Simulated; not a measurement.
Working through a single point from a YAML input of Na₃InF₆, space group Fm-3m

With the DFT code, driven from Python.

Notebook, run cell by cell (the value of a cell's last expression is shown):

```python
from collections import Counter
import warnings

import dft as az
import numpy as np

INPUT = """
crystal:
  lattice:
    - [0.0, 4.284763, 4.284763]
    - [4.284763, 0.0, 4.284763]
    - [4.284763, 4.284763, 0.0]
  atoms:
    - { symbol: Na, position: [0.25, 0.25, 0.25] }
    - { symbol: Na, position: [0.75, 0.75, 0.75] }
    - { symbol: Na, position: [0.5, 0.5, 0.5] }
    - { symbol: In, position: [0.0, 0.0, 0.0] }
    - { symbol: F, position: [0.243308, 0.243308, 0.756692] }
    - { symbol: F, position: [0.243308, 0.756692, 0.756692] }
    - { symbol: F, position: [0.756692, 0.756692, 0.243308] }
    - { symbol: F, position: [0.243308, 0.756692, 0.243308] }
    - { symbol: F, position: [0.756692, 0.243308, 0.756692] }
    - { symbol: F, position: [0.756692, 0.243308, 0.243308] }
kpoints:
  mp_grid: { grid: [4, 4, 4] }
hamiltonian:
  xc: lda
scf:
  occupations: { method: tetrahedron }
  convergence: { dr2_threshold: 1.0e-11 }
basis:
  ecutwfc: 470
output:
  stress: true
  eigenvalues: true
"""
```

```python
warnings.simplefilter("ignore", az.DeckWarning)

done = az.Session.from_yaml(INPUT).plan(threads=1).execute()
rep = done.report

rep["n_electrons"]
```

    82.0

```python
rep["converged"], rep["free_energy_ev"]
```

    (True, -14628.092416412108)

```python
print("%-22s %14.5f eV" % ("F = E - TS", rep["free_energy_ev"]))
print("%-22s %14.5f eV" % ("E", rep["internal_energy_ev"]))
print("%-22s %14.5f eV" % ("Harris-Foulkes", rep["harris_foulkes_ev"]))
print("%-22s %14.5f eV" % ("Fermi level", rep["fermi_energy_ev"]))
```

    F = E - TS               -14628.09242 eV
    E                        -14628.09242 eV
    Harris-Foulkes           -14628.09242 eV
    Fermi level                  -0.07858 eV

```python
# pressure is a third of the trace
stress = np.array(rep["stress_gpa"])
print(f"pressure {np.trace(stress) / 3:.3f} GPa")
print("stress tensor, GPa, positive in compression")
np.round(stress, 3) + 0.0
```

    pressure -5.263 GPa
    stress tensor, GPa, positive in compression
    array([[-5.263,  0.   ,  0.   ],
           [ 0.   , -5.263,  0.   ],
           [ 0.   ,  0.   , -5.263]])

```python
fermi = rep["fermi_energy_ev"]
print("levels less the Fermi level (eV) at the first k-points")
for k, levels in list(zip(rep["kpoints_frac"], rep["eigenvalues_ev"]))[:4]:
    print("k = ({:.3f}, {:.3f}, {:.3f})".format(*k))
    print("   ", " ".join(f"{e - fermi:.3f}" for e in levels))
```

    levels less the Fermi level (eV) at the first k-points
    k = (0.000, 0.000, 0.000)
        -48.110 -48.110 -45.551 -20.595 -20.595 -20.595 -20.592 -20.592 -20.592 -19.408 -19.184 -19.184 -19.184 -19.043 -19.043 -17.907 -17.907 -17.907 -10.314 -10.314 -10.314 -10.215 -10.215 -4.044 -2.183 -2.183 -2.183 -1.366 -1.366 -1.366 -0.471 -0.471 -0.471 -0.429 -0.429 -0.429 -0.155 -0.155 -0.000 -0.000 0.000 4.478 8.499 8.866 10.610 10.610 10.610 11.250 11.250 11.250 12.267 12.267
    k = (0.000, 0.000, 0.250)
        -48.110 -48.110 -45.551 -20.597 -20.596 -20.596 -20.595 -20.593 -20.593 -19.428 -19.216 -19.216 -19.139 -19.003 -19.003 -17.930 -17.915 -17.915 -10.313 -10.313 -10.313 -10.216 -10.216 -3.885 -2.302 -2.052 -2.052 -1.335 -1.260 -1.260 -0.733 -0.617 -0.617 -0.464 -0.464 -0.411 -0.229 -0.229 -0.065 -0.056 -0.056 5.088 8.130 8.732 10.267 10.407 10.407 11.383 11.383 12.167 12.167 12.669
    k = (0.000, 0.000, -0.500)
        -48.110 -48.110 -45.551 -20.600 -20.598 -20.595 -20.595 -20.595 -20.595 -19.444 -19.238 -19.238 -19.099 -18.972 -18.972 -17.954 -17.923 -17.923 -10.313 -10.312 -10.312 -10.218 -10.218 -3.684 -2.461 -1.890 -1.890 -1.171 -1.147 -1.030 -1.030 -0.912 -0.912 -0.496 -0.496 -0.368 -0.368 -0.307 -0.175 -0.053 -0.053 6.109 7.075 8.693 10.361 10.361 10.882 11.014 11.014 12.121 13.010 13.010
    k = (0.000, 0.250, 0.250)
        -48.110 -48.110 -45.551 -20.599 -20.598 -20.598 -20.593 -20.592 -20.592 -19.406 -19.197 -19.184 -19.184 -19.041 -19.003 -17.933 -17.907 -17.907 -10.314 -10.312 -10.312 -10.226 -10.215 -3.848 -2.116 -2.097 -2.097 -1.409 -1.187 -1.187 -0.841 -0.534 -0.534 -0.534 -0.441 -0.441 -0.366 -0.204 -0.204 -0.157 -0.003 5.270 8.204 8.824 9.729 9.729 10.564 11.476 12.009 12.471 12.471 12.784

```python
told = Counter((n["data"]["severity"], n["data"]["kind"]) for n in done.notices if n["event"] == "notice")
for (severity, kind), count in sorted(told.items()):
    print(f"{severity:8s} {kind} x{count}")

terms = rep["components"]
{name: round(terms[name], 3) for name in ("e_kinetic", "e_hartree", "e_xc", "e_local", "e_nonlocal")}
```

    audit    band_cg_iterations x1
    audit    preconditioner_resolved x1
    doubt    band_table_not_solved_further x1
    {'e_kinetic': 1834.137,
     'e_hartree': 3312.954,
     'e_xc': -791.648,
     'e_local': -8966.272,
     'e_nonlocal': 1180.421}

Notes:
- These settings explore the input space; cutoff and mesh may be short of convergence.
- The energy terms are those on the plane-wave grid, with the one-centre PAW part apart; the terms shown are only some of the summands, so they needn't add up to F.
- The zero of the levels is a convention of the potentials, so an absolute Fermi energy is no work function.
- In a crystal with a gap the Fermi level's place inside it depends on smearing and mesh.
- At these settings the cell as given stands under about -5 GPa, so it isn't at this functional's equilibrium volume.
- This cell is a computed structure, which may not be the phase found in nature.
- Gaps and levels are Kohn-Sham values on a finite set of k-points, without spin-orbit coupling.
- The script silences the warnings on its input, which a real study should read.
- Run time: 4.2 s on 1 thread of Arm Neoverse V2 (shared host), peak memory 0.46 GiB.

(Lines on the test bed's own set-up are left out of the output.)
